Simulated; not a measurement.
Equation of state of Ga2S3 and its gap

A database entry relaxed whole under r2SCAN (Cc):

```
CELL_PARAMETERS angstrom
5.62729 -3.22865 0.01805
5.62729 3.22865 0.01805
-3.66268 0.00000 6.03548
ATOMIC_POSITIONS crystal
Ga 0.63934 0.44412 0.12624
Ga 0.44412 0.63934 0.62624
Ga 0.26721 0.13432 0.11625
Ga 0.13432 0.26721 0.61625
S 0.90954 0.08790 0.98230
S 0.08790 0.90954 0.48230
S 0.42462 0.25062 0.49920
S 0.25062 0.42462 0.99920
S 0.58345 0.75747 0.00882
S 0.75747 0.58345 0.50882
```

The cell was scaled uniformly, its shape held, and the atoms relaxed at each volume with plane-wave PAW DFT (r2SCAN, 500 eV, 6×6×4 Γ-centred mesh, fermi-dirac occupations of width 0.020 eV; no spin, no spin-orbit coupling). One row is withheld.

```csv
volume (Å³/atom),energy over the lowest (meV/atom),pressure (GPa),gap over mesh and path (eV)
20.655,11.0,2.83,2.49
21.095,4.7,1.78,2.43
21.534,?,?,?
21.974,0.0,0.02,2.33
22.413,1.0,-0.73,2.27
22.853,3.9,-1.40,2.22
23.292,8.6,-2.00,2.16
```

Question: Fit the pressures of the other rows to the third-order Birch-Murnaghan form.

Answer: With f = [(V₀/V)^(2/3) − 1]/2 and P = 3B₀f(1 + 2f)^(5/2)[1 + 3(B₀′ − 4)f/2], least squares gives V₀ = 21.98 Å³ an atom, B₀ = 39.3 GPa and B₀′ = 4.6; the rows miss the fit by less than 0.01 GPa. The slope of the energies differs from these pressures by less than 0.05 GPa.

Question: How does the gap move with volume?

Answer: A parabola in ln(V/V₀) through the other rows has the slope dE_g/d ln V = -2.7 eV at V₀, so by B₀ the gap moves by +69 meV a GPa at this fixed shape: it widens under pressure.

Question: What does the withheld row hold?

Answer: The fit gives 0.85 GPa at 21.534 Å³; the run gave 0.83 GPa and 1.1 meV an atom. Its gap is 2.38 eV, against 2.38 eV from the parabola.

Caveats: the shape of the cell was held, so B₀ is an upper bound where the axes differ in stiffness; 0 K, fixed nuclei; the symmetry was kept, and this need not be the phase that is stable at 0 K; one mesh for all volumes; r2SCAN gaps lie as a rule under measured ones; the slope of the gap can be off by tens of per cent, more where shallow d levels or spin-orbit coupling act on the edges; pressure is positive in compression.

Run times: 8 timed runs behind this (inputs of 10 atoms) took 58 s to 2.2 min of wall time each (median 1.7 min), on 4 threads of Intel Xeon Platinum 8488C (Sapphire Rapids). Launch command: `dft run input.yaml --threads 4 --pin off --max-ram 10240MiB --backend cpu --events-out ev --progress --plain --runs-dir out`. The hosts were shared, and the program was a development build.
